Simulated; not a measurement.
As: the effect of functional

Crystal: As.

```
CELL_PARAMETERS angstrom
1.78774 -5.38772 0.00000
1.78774 5.38772 0.00000
0.00000 0.00000 4.37875
ATOMIC_POSITIONS crystal
As 0.39000 0.61000 0.56000
As 0.89000 0.11000 0.94000
As 0.61000 0.39000 0.44000
As 0.11000 0.89000 0.06000
```

This isn't the form of As at room conditions, which is rhombohedral.

The cell isn't the ideal one: volume scaled by 0.94.

Alike in all runs:

| Quantity | Value |
| --- | --- |
| Program | unnamed code |
| Task | single point |
| Potentials or basis | all-electron LAPW, scalar-relativistic |
| Basis error allowed | 0.002 eV/atom |
| k mesh | 8 × 8 × 6 |
| Occupations | fermi-dirac, width 0.05 eV |
| Spin | no spin polarisation |

Task: One run gave: gap on the mesh 0.13 eV; pressure 6.7 GPa; largest force 0.25 eV/Å. Which functional did it use?
A. PBEsol
B. r2SCAN
C. LDA

Result: B.

```csv
functional,cutoff,gap on the mesh (eV),pressure (GPa),largest force (eV/Å)
LDA,291 eV (chosen from the basis error),none,2.8,0.40
PBEsol,291 eV (chosen from the basis error),none,4.6,0.53
r2SCAN,290 eV (chosen from the basis error),0.13,6.7,0.25
```

A k mesh can miss the band edges.

A gap of «none» marks a metal or a gap under the smearing width.

Wall time of the runs with 4 atoms in the input: r2SCAN single point, 52 s; LDA single point, 55 s; PBEsol single point, 61 s. They ran on 2 threads of Arm Neoverse V1. This isn't a like-for-like benchmark. The hosts were shared, so the times are rough. The program was a development build.
